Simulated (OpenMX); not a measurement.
# TiRh (Pm-3m) in OpenMX: equation of state

How stiff is TiRh in PBE, and what volume does it want? The cell is scaled to several volumes.

All numbers are computed with OpenMX 3.8.5; they aren't measurements. Logs are shortened: lines on timing, memory, paths and dates and some standing lists are left out, and cuts for length are marked.

**1. The crystal as given**

Symmetry: Pm-3m, No. 221, cubic system. The conventional cell has a = 3.115 Å, b = 3.115 Å, c = 3.115 Å, α = 90.00°, β = 90.00°, γ = 90.00°. Rh (site symmetry m-3m) is surrounded by 8 Ti at 2.70 Å. Ti (site symmetry m-3m) is surrounded by 8 Rh at 2.70 Å.

The cell comes from a database or a generator and needn't be the stable form of this composition.

**2. Single point, PBE, 14.81 Å³/atom (volume scaled by 0.98)**

The input, TiRh.dat:

```
System.CurrrentDirectory             ./
System.Name                          TiRh
DATA.PATH                            ./DFT_DATA13
level.of.stdout                      1
level.of.fileout                     0
Species.Number                       2
<Definition.of.Atomic.Species
  Rh  Rh7.0-s3p2d2           Rh_PBE13
  Ti  Ti7.0-s3p2d2           Ti_PBE13
Definition.of.Atomic.Species>

Atoms.Number                         2
Atoms.SpeciesAndCoordinates.Unit     FRAC
<Atoms.SpeciesAndCoordinates
    1  Rh    0.0000000000    0.0000000000    0.0000000000   7.500  7.500
    2  Ti    0.5000000000    0.5000000000    0.5000000000   6.000  6.000
Atoms.SpeciesAndCoordinates>

Atoms.UnitVectors.Unit               Ang
<Atoms.UnitVectors
     3.0942939741    0.0000000000    0.0000000000
     0.0000000000    3.0942939741    0.0000000000
     0.0000000000    0.0000000000    3.0942939741
Atoms.UnitVectors>

scf.XcType                           GGA-PBE
scf.SpinPolarization                 off
scf.ElectronicTemperature            580.226
scf.maxIter                          100
scf.EigenvalueSolver                 band
scf.Kgrid                            9 9 9
scf.Mixing.Type                      rmm-diisk
scf.Init.Mixing.Weight               0.05
scf.Min.Mixing.Weight                0.001
scf.Max.Mixing.Weight                0.3
scf.Mixing.History                   25
scf.Mixing.StartPulay                8
scf.criterion                        1.0e-8
MD.Type                              nomd
scf.Ngrid                            36 36 36
scf.energycutoff                     400.0
```

Potentials or basis: OpenMX 2013 PBE set, Rh7.0-s3p2d2, Ti7.0-s3p2d2, fixed grid of 36 × 36 × 36 points.

Command:

```console
$ openmx TiRh.dat -nt 1 > TiRh.std
```

TiRh.out:

```text
Required cutoff energy (Ryd) for 3D-grids = 374.0967
      Used cutoff energy (Ryd) for 3D-grids = 374.0967, 374.0967, 374.0967
  Num. of grids of a-, b-, and c-axes = 36, 36, 36

  Num.Grid1.    36
  Num.Grid2.    36
  Num.Grid3.    36

  Cell_Volume =    199.931498942353 (Bohr^3)
  GridVol     =      0.004285225886 (Bohr^3)
  Cell vectors (bohr) of the grid cell (gtv)
    gtv_a =  0.162426881643,  0.000000000000,  0.000000000000
    gtv_b =  0.000000000000,  0.162426881643,  0.000000000000
    gtv_c =  0.000000000000,  0.000000000000,  0.162426881643
    |gtv_a| =  0.162426881643
    |gtv_b| =  0.162426881643
    |gtv_c| =  0.162426881643

***********************************************************

***********************************************************
                  SCF history at MD= 1
***********************************************************

   SCF=   1  NormRD=  1.000000000000  Uele= -28.187943497397
   SCF=   2  NormRD=  1.168213104658  Uele= -28.305303742269
   SCF=   3  NormRD=  1.085872064260  Uele= -28.343767057203
   SCF=   4  NormRD=  0.707833316822  Uele= -28.612115108085
   SCF=   5  NormRD=  0.432195226129  Uele= -28.886173841485
   SCF=   6  NormRD=  0.334421428554  Uele= -29.068285987054
   SCF=   7  NormRD=  0.507932990211  Uele= -29.094952582844
   SCF=   8  NormRD=  0.141605610839  Uele= -29.121447517306
   SCF=   9  NormRD=  0.089584057042  Uele= -29.163319994308
   SCF=  10  NormRD=  0.016976995641  Uele= -29.160740606347
   SCF=  11  NormRD=  0.001197971832  Uele= -29.167265507501
   SCF=  12  NormRD=  0.000334329929  Uele= -29.167115013971
   SCF=  13  NormRD=  0.000053976929  Uele= -29.167152259568
   SCF=  14  NormRD=  0.000016352982  Uele= -29.167155141749
   SCF=  15  NormRD=  0.000004441050  Uele= -29.167155664690
   SCF=  16  NormRD=  0.000000742599  Uele= -29.167155818945
   SCF=  17  NormRD=  0.000000014129  Uele= -29.167155850695
   SCF=  18  NormRD=  0.000000020355  Uele= -29.167155851508

***********************************************************
        Total energy (Hartree) at MD = 1
***********************************************************

  Uele.        -29.167155851508

  Ukin.         59.586013582450
  UH0.       -2221.034582046943
  UH1.           0.013344758561
  Una.         -66.069928626936
  Unl.           1.200288234504
  Uxc0.        -11.022997408516
  Uxc1.        -11.022997408516
  Ucore.      2104.954655472495
  Uhub.          0.000000000000
  Ucs.           0.000000000000
  Uzs.           0.000000000000
  Uzo.           0.000000000000
  Uef.           0.000000000000
  UvdW           0.000000000000
  Utot.       -143.396203442900

  Note:

  Utot = Ukin+UH0+UH1+Una+Unl+Uxc0+Uxc1+Ucore+Uhub+Ucs+Uzs+Uzo+Uef+UvdW

  Uene:   band energy
  Ukin:   kinetic energy
  UH0:    electric part of screened Coulomb energy
  UH1:    difference electron-electron Coulomb energy
  Una:    neutral atom potential energy
  Unl:    non-local potential energy
  Uxc0:   exchange-correlation energy for alpha spin
  Uxc1:   exchange-correlation energy for beta spin
  Ucore:  core-core Coulomb energy
  Uhub:   LDA+U energy
  Ucs:    constraint energy for spin orientation
  Uzs:    Zeeman term for spin magnetic moment
  Uzo:    Zeeman term for orbital magnetic moment
  Uef:    electric energy by electric field
  UvdW:   semi-empirical vdW energy

  (see also PRB 72, 045121(2005) for the energy contributions)

  Chemical potential (Hartree)      -0.207219236178

***********************************************************
           Eigenvalues (Hartree) of SCF KS-eq.
***********************************************************

   Chemical Potential (Hatree) =  -0.20721923617806
   Number of States            =  27.00000000000000
   Eigenvalues
              Up-spin           Down-spin

   kloop=0
   k1=  -0.44444 k2=  -0.44445 k3=  -0.44444

    1   -2.32341625274697  -2.32341625274697
    2   -1.92803017218268  -1.92803017218268
    3   -1.92795270424333  -1.92795270424333
    4   -1.92795269612224  -1.92795269612224
    5   -1.45605446286971  -1.45605446286971
    6   -1.45605445131674  -1.45605445131674
    7   -1.45601485724929  -1.45601485724929
    8   -0.36202473123494  -0.36202473123494
    9   -0.35790126932946  -0.35790126932946
   10   -0.35790124482160  -0.35790124482160
   11   -0.28406968469125  -0.28406968469125
   12   -0.28406908863932  -0.28406908863932
   13   -0.28061723681436  -0.28061723681436
   14   -0.22930724201856  -0.22930724201856
   15   -0.22930689555356  -0.22930689555356
   16   -0.12394509888494  -0.12394509888494
   17   -0.12394493494086  -0.12394493494086
   18    0.06896837810117   0.06896837810117
   19    0.11741588662157   0.11741588662157
   20    0.11741840927297   0.11741840927297
   21    0.13401092538970   0.13401092538970
   [... 17 higher levels ...]

   kloop=1
   k1=  -0.44444 k2=  -0.44445 k3=  -0.33333

    1   -2.32358533683891  -2.32358533683891
    2   -1.92776802538914  -1.92776802538914
    3   -1.92771674137179  -1.92771674137179
    4   -1.92661795901339  -1.92661795901339
    5   -1.45588361826188  -1.45588361826188
    6   -1.45587439624935  -1.45587439624935
    7   -1.45417471796320  -1.45417471796320
    8   -0.37077977604245  -0.37077977604245
    9   -0.35532462134949  -0.35532462134949
   10   -0.35506672615663  -0.35506672615663
   11   -0.32113411517324  -0.32113411517324
   12   -0.27469122842046  -0.27469122842046
   13   -0.27083160707841  -0.27083160707841
   14   -0.22634084723659  -0.22634084723659
   15   -0.21478104787318  -0.21478104787318
   16   -0.13687375304403  -0.13687375304403
   17   -0.12440835223682  -0.12440835223682
   18    0.01787549347895   0.01787549347895
   19    0.04847449801414   0.04847449801414
   20    0.11476375491835   0.11476375491835
   21    0.16163752483753   0.16163752483753
   [... 17 higher levels ...]

   [... 362 further k-points ...]

   kloop=364
   k1=   0.00000 k2=  -0.00000 k3=   0.00000

    1   -2.32559818787227  -2.32559818787227
    2   -1.92160653418811  -1.92160653418811
    3   -1.92160651504433  -1.92160651504433
    4   -1.92160651366136  -1.92160651366136
    5   -1.44818911745975  -1.44818911745975
    6   -1.44818911209204  -1.44818911209204
    7   -1.44818910371150  -1.44818910371150
    8   -0.48512145658288  -0.48512145658288
    9   -0.40359334204482  -0.40359334204482
   10   -0.40359332623717  -0.40359332623717
   11   -0.29745161398200  -0.29745161398200
   12   -0.29745161180330  -0.29745161180330
   13   -0.29745160110057  -0.29745160110057
   14   -0.18053861156723  -0.18053861156723
   15   -0.18053859910560  -0.18053859910560
   16   -0.12027386560878  -0.12027386560878
   17   -0.12027386016413  -0.12027386016413
   18   -0.12027385852707  -0.12027385852707
   19    0.14986769301004   0.14986769301004
   20    0.14986770262547   0.14986770262547
   21    0.14986770555059   0.14986770555059
   [... 17 higher levels ...]

***********************************************************
                   Mulliken populations
***********************************************************

  Total spin moment (muB)   0.000000000

                    Up spin      Down spin     Sum           Diff
      1   Rh      7.644109082  7.644109082  15.288218164   0.000000000
      2   Ti      5.855890918  5.855890918  11.711781836   0.000000000

 Sum of MulP: up   =    13.50000 down          =    13.50000
              total=    27.00000 ideal(neutral)=    27.00000

  Decomposed Mulliken populations

    1   Rh          Up spin      Down spin     Sum           Diff
            multiple
  s           0    0.392665449  0.392665449   0.785330897   0.000000000
   sum over m      0.392665449  0.392665449   0.785330897   0.000000000
  s           1    0.010649045  0.010649045   0.021298091   0.000000000
   sum over m      0.010649045  0.010649045   0.021298091   0.000000000
  s           2    0.008858683  0.008858683   0.017717366   0.000000000
   sum over m      0.008858683  0.008858683   0.017717366   0.000000000
   sum over m+mul  0.412173177  0.412173177   0.824346354   0.000000000
  px          0    0.997777963  0.997777963   1.995555927   0.000000000
  py          0    0.997777959  0.997777959   1.995555918   0.000000000
  pz          0    0.997777948  0.997777948   1.995555896   0.000000000
   sum over m      2.993333871  2.993333871   5.986667741   0.000000000
  px          1    0.077482522  0.077482522   0.154965044   0.000000000
  py          1    0.077482896  0.077482896   0.154965791   0.000000000
  pz          1    0.077482851  0.077482851   0.154965703   0.000000000
   sum over m      0.232448269  0.232448269   0.464896539   0.000000000
   sum over m+mul  3.225782140  3.225782140   6.451564280   0.000000000
  d3z^2-r^2   0    0.764243110  0.764243110   1.528486220   0.000000000
  dx^2-y^2    0    0.764243094  0.764243094   1.528486188   0.000000000
  dxy         0    0.828017782  0.828017782   1.656035564   0.000000000
  dxz         0    0.828017758  0.828017758   1.656035516   0.000000000
  dyz         0    0.828017768  0.828017768   1.656035537   0.000000000
   sum over m      4.012539513  4.012539513   8.025079026   0.000000000
  d3z^2-r^2   1   -0.006742993 -0.006742993  -0.013485986   0.000000000
  dx^2-y^2    1   -0.006743061 -0.006743061  -0.013486123   0.000000000
  dxy         1    0.002366790  0.002366790   0.004733581   0.000000000
  dxz         1    0.002366796  0.002366796   0.004733593   0.000000000
  dyz         1    0.002366720  0.002366720   0.004733440   0.000000000
   sum over m     -0.006385748 -0.006385748  -0.012771495   0.000000000
   sum over m+mul  4.006153765  4.006153765   8.012307530   0.000000000

    2   Ti          Up spin      Down spin     Sum           Diff
            multiple
  s           0    1.002978165  1.002978165   2.005956329   0.000000000
   sum over m      1.002978165  1.002978165   2.005956329   0.000000000
  s           1    0.296453993  0.296453993   0.592907985   0.000000000
   sum over m      0.296453993  0.296453993   0.592907985   0.000000000
  s           2    0.006527437  0.006527437   0.013054874   0.000000000
   sum over m      0.006527437  0.006527437   0.013054874   0.000000000
   sum over m+mul  1.305959594  1.305959594   2.611919188   0.000000000
  px          0    0.984760707  0.984760707   1.969521414   0.000000000
  py          0    0.984760760  0.984760760   1.969521521   0.000000000
  pz          0    0.984760732  0.984760732   1.969521465   0.000000000
   sum over m      2.954282200  2.954282200   5.908564399   0.000000000
  px          1    0.105560550  0.105560550   0.211121100   0.000000000
  py          1    0.105560773  0.105560773   0.211121545   0.000000000
  pz          1    0.105560783  0.105560783   0.211121565   0.000000000
   sum over m      0.316682105  0.316682105   0.633364211   0.000000000
   sum over m+mul  3.270964305  3.270964305   6.541928610   0.000000000
  d3z^2-r^2   0    0.230292784  0.230292784   0.460585567   0.000000000
  dx^2-y^2    0    0.230292766  0.230292766   0.460585533   0.000000000
  dxy         0    0.290598268  0.290598268   0.581196536   0.000000000
  dxz         0    0.290598227  0.290598227   0.581196454   0.000000000
  dyz         0    0.290598846  0.290598846   0.581197692   0.000000000
   sum over m      1.332380891  1.332380891   2.664761782   0.000000000
  d3z^2-r^2   1   -0.005235014 -0.005235014  -0.010470029   0.000000000
  dx^2-y^2    1   -0.005235021 -0.005235021  -0.010470041   0.000000000
  dxy         1   -0.014314576 -0.014314576  -0.028629152   0.000000000
  dxz         1   -0.014314571 -0.014314571  -0.028629141   0.000000000
  dyz         1   -0.014314691 -0.014314691  -0.028629382   0.000000000
   sum over m     -0.053413872 -0.053413872  -0.106827744   0.000000000
   sum over m+mul  1.278967019  1.278967019   2.557934037   0.000000000

***********************************************************
       xyz-coordinates (Ang) and forces (Hartree/Bohr)
***********************************************************

<coordinates.forces
  2
    1    Rh     0.00000   0.00000   0.00000  -0.000000000117 -0.000000000000  0.000000000000
    2    Ti     1.54715   1.54715   1.54715   0.000000000117 -0.000000000000 -0.000000000000
coordinates.forces>

***********************************************************
       Fractional coordinates of the final structure
***********************************************************

     1     Rh     0.00000000000000   0.00000000000000   0.00000000000000
     2     Ti     0.50000000000000   0.50000000000000   0.50000000000000
```

It took 96 s on 1 thread of Arm Neoverse V2, shared host; peak memory 0.66 GiB.

What came out:

| Item | Value |
| --- | --- |
| Free energy | -3902.0384 eV |
| Band gap on the k mesh | none (metal or under the smearing width) |
| Mulliken charges | Rh -0.29; Ti +0.29 e |

Caveat: Mulliken charges move with the basis; the basis of atomic orbitals isn't converged, which shifts pressures, moduli and gaps.

**3. Single point, PBE, 15.42 Å³/atom (volume scaled by 1.02)**

Edit TiRh.dat of step 2 so:

```diff
@@ -20,5 +20,5 @@
 <Atoms.UnitVectors
-     3.0942939741    0.0000000000    0.0000000000
-     0.0000000000    3.0942939741    0.0000000000
-     0.0000000000    0.0000000000    3.0942939741
+     3.1358330781    0.0000000000    0.0000000000
+     0.0000000000    3.1358330781    0.0000000000
+     0.0000000000    0.0000000000    3.1358330781
 Atoms.UnitVectors>
```

Potentials or basis: OpenMX 2013 PBE set, Rh7.0-s3p2d2, Ti7.0-s3p2d2, fixed grid of 36 × 36 × 36 points.

Command:

```console
$ openmx TiRh.dat -nt 1 > TiRh.std
```

It took 88 s on 1 thread of Arm Neoverse V2, shared host; peak memory 0.64 GiB.

Results (log left out):

```yaml
Free_energy: -3902.0464 eV
Band_gap_on_the_k_mesh: none (metal or under the smearing width)
Mulliken_charges: Rh -0.27; Ti +0.27 e
```

Caveat: Mulliken charges move with the basis; the basis of atomic orbitals isn't converged, which shifts pressures, moduli and gaps.

**4. Single point, PBE, 14.51 Å³/atom (volume scaled by 0.96)**

Edit TiRh.dat of step 3 so:

```diff
@@ -20,5 +20,5 @@
 <Atoms.UnitVectors
-     3.1358330781    0.0000000000    0.0000000000
-     0.0000000000    3.1358330781    0.0000000000
-     0.0000000000    0.0000000000    3.1358330781
+     3.0730995146    0.0000000000    0.0000000000
+     0.0000000000    3.0730995146    0.0000000000
+     0.0000000000    0.0000000000    3.0730995146
 Atoms.UnitVectors>
```

Command:

```console
$ openmx TiRh.dat -nt 1 > TiRh.std
```

It took 98 s on 1 thread of Arm Neoverse V2, shared host; peak memory 0.67 GiB.

It converged, with:

* Free energy: -3902.0104 eV
* Band gap on the k mesh: none (metal or under the smearing width)
* Mulliken charges: Rh -0.30; Ti +0.30 e

Caveat: Mulliken charges move with the basis; the basis of atomic orbitals isn't converged, which shifts pressures, moduli and gaps.

**5. Single point, PBE, 15.72 Å³/atom (volume scaled by 1.04)**

Edit TiRh.dat of step 4 so:

```diff
@@ -20,5 +20,5 @@
 <Atoms.UnitVectors
-     3.0730995146    0.0000000000    0.0000000000
-     0.0000000000    3.0730995146    0.0000000000
-     0.0000000000    0.0000000000    3.0730995146
+     3.1561962011    0.0000000000    0.0000000000
+     0.0000000000    3.1561962011    0.0000000000
+     0.0000000000    0.0000000000    3.1561962011
 Atoms.UnitVectors>
```

Command:

```console
$ openmx TiRh.dat -nt 1 > TiRh.std
```

Wall time 87 s (1 thread of Arm Neoverse V2, shared host); peak memory 0.64 GiB.

It converged, with:

* Free energy: -3902.0291 eV
* Band gap on the k mesh: none (metal or under the smearing width)
* Mulliken charges: Rh -0.25; Ti +0.25 e

Caveat: Mulliken charges move with the basis; the basis of atomic orbitals isn't converged, which shifts pressures, moduli and gaps.

**6. Single point, PBE, 14.21 Å³/atom (volume scaled by 0.94)**

Edit TiRh.dat of step 5 so:

```diff
@@ -20,5 +20,5 @@
 <Atoms.UnitVectors
-     3.1561962011    0.0000000000    0.0000000000
-     0.0000000000    3.1561962011    0.0000000000
-     0.0000000000    0.0000000000    3.1561962011
+     3.0516086050    0.0000000000    0.0000000000
+     0.0000000000    3.0516086050    0.0000000000
+     0.0000000000    0.0000000000    3.0516086050
 Atoms.UnitVectors>
```

Potentials or basis: OpenMX 2013 PBE set, Rh7.0-s3p2d2, Ti7.0-s3p2d2, fixed grid of 36 × 36 × 36 points.

Command:

```console
$ openmx TiRh.dat -nt 1 > TiRh.std
```

It took 93 s on 1 thread of Arm Neoverse V2, shared host; peak memory 0.68 GiB.

The run converged. Its results:

| Quantity | Value |
| --- | --- |
| Free energy | -3901.9639 eV |
| Band gap on the k mesh | none (metal or under the smearing width) |
| Mulliken charges | Rh -0.30; Ti +0.30 e |

Caveat: Mulliken charges move with the basis; the basis of atomic orbitals isn't converged, which shifts pressures, moduli and gaps.

**7. Single point, PBE, 16.02 Å³/atom (volume scaled by 1.06)**

Edit TiRh.dat of step 6 so:

```diff
@@ -20,5 +20,5 @@
 <Atoms.UnitVectors
-     3.0516086050    0.0000000000    0.0000000000
-     0.0000000000    3.0516086050    0.0000000000
-     0.0000000000    0.0000000000    3.0516086050
+     3.1762999036    0.0000000000    0.0000000000
+     0.0000000000    3.1762999036    0.0000000000
+     0.0000000000    0.0000000000    3.1762999036
 Atoms.UnitVectors>
```

Command:

```console
$ openmx TiRh.dat -nt 1 > TiRh.std
```

It took 84 s on 1 thread of Arm Neoverse V2, shared host; peak memory 0.63 GiB.

Results (log left out):

```yaml
Free_energy: -3901.9997 eV
Band_gap_on_the_k_mesh: none (metal or under the smearing width)
Mulliken_charges: Rh -0.24; Ti +0.24 e
```

Caveat: Mulliken charges move with the basis; the basis of atomic orbitals isn't converged, which shifts pressures, moduli and gaps.

**8. Equation of state, PBE**

Potentials or basis: OpenMX 2013 PBE set, Rh7.0-s3p2d2, Ti7.0-s3p2d2, fixed grid of 36 × 36 × 36 points.

No new run: the results of the series are fitted here.

What came out:

- Equilibrium volume: 15.19 Å³/atom
- Bulk modulus: 195 GPa
- Pressure derivative of the bulk modulus: 4.1

Energy against volume, from the lowest point:
```csv
volume (Å³/atom),energy (meV/atom)
14.209,43.07
14.511,19.80
14.813,5.78
15.116,0.00
15.418,1.79
15.720,10.47
16.023,25.15
```

Caveat: volumes in these bases differ from converged ones by about 1 %, for some elements by several; the basis of atomic orbitals isn't converged, which shifts pressures, moduli and gaps.
